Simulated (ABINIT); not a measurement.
LuN:

```
Lu N
1.0
     0.00000    2.38300    2.38300
     2.38300    0.00000    2.38300
     2.38300    2.38300    0.00000
Lu N
1 1
Direct
  0.00000 0.00000 0.00000
  0.50000 0.50000 0.50000
```

Base run:

| Item | Value |
| --- | --- |
| Program | ABINIT 10.8.3 (patched build) |
| Functional | AM05 |
| Potentials or basis | JTH PAW PBE v2.0 |
| Cutoff | 844 eV |
| k mesh | 10 × 10 × 10 |
| Occupations | fermi-dirac, width 0.05 eV |
| Spin | no spin polarisation |

Its results: band gap on the k mesh none (metal or under the smearing width); pressure -4.0 GPa.

After a change of settings the same cell gave: band gap on the k mesh none (metal or under the smearing width); pressure -3.5 GPa. Which change was it?
A. functional from AM05 to LDA
B. functional from AM05 to BLYP
C. functional from AM05 to PW91
D. functional from AM05 to WC

D.

Caveats: the PAW data sets were made with another functional, which shifts forces and pressure a little.

Time and hardware: 9 timed runs behind this (inputs of 2 atoms) needed 1.9 to 3.5 min of wall time each (median 2.6 min), on one thread of Intel Xeon Platinum 8488C (Sapphire Rapids). The hosts were shared with other jobs.
